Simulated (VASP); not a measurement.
Runs of VASP 6.6.1 on ZnCu. All rows change the cell; the cell of one of them follows. Symmetry: R-3m, No. 166, trigonal system. The conventional cell has a = 3.554 Å, b = 3.554 Å, c = 7.892 Å, α = 90.00°, β = 90.00°, γ = 120.00°. Zn (site symmetry -3m) has 6 Cu at 2.44 Å as nearest neighbours. Around Cu (site symmetry -3m) lie 6 Zn at 2.44 Å. 

```csv
cell,further INCAR settings,gap on the mesh (eV),pressure (GPa)
"volume 14.389 Å^3 an atom, length along [111] over the lengths across it, relative to the cubic cell 1.8132",ALGO = Fast; EDIFF = 1e-06; NBANDS = 18,none,(a)
"volume 13.002 Å^3 an atom, length along [111] over the lengths across it, relative to the cubic cell 0.6725",ALGO = Fast; EDIFF = 1e-07; NBANDS = 18,none,44.2
"volume 13.695 Å^3 an atom, length along [111] over the lengths across it, relative to the cubic cell 1.8132",ALGO = Fast; EDIFF = 1e-06; NBANDS = 18,none,11.4
"volume 10.921 Å^3 an atom, length along [111] over the lengths across it, relative to the cubic cell 1.4870",ALGO = Fast; EDIFF = 1e-07; NBANDS = 18,none,51.9
```

Alike in all rows: task single point; level PBE; potentials or basis VASP PAW PBE potentials, release 64 (Zn, Cu); no spin polarisation; k mesh 16 × 16 × 16; cutoff (eV) 520; smearing gaussian 0.15 eV.

**Question.** Fill in the values left out.

**Answer.** (a) 5.7.

Caveats: the pressure on the cell as given is tens of GPa (some runs).

A gap of «none» marks a metal or a gap under the smearing width.

Time and hardware: 4 timed runs behind this (PBE single point; inputs of 2 atoms) took 62 s to 2.3 min of wall time each, on one MPI rank of Intel Xeon 6975P-C (Granite Rapids). Launch command: `mpirun -np 1 vasp_std > vasp.out`. The hosts were shared with other jobs.
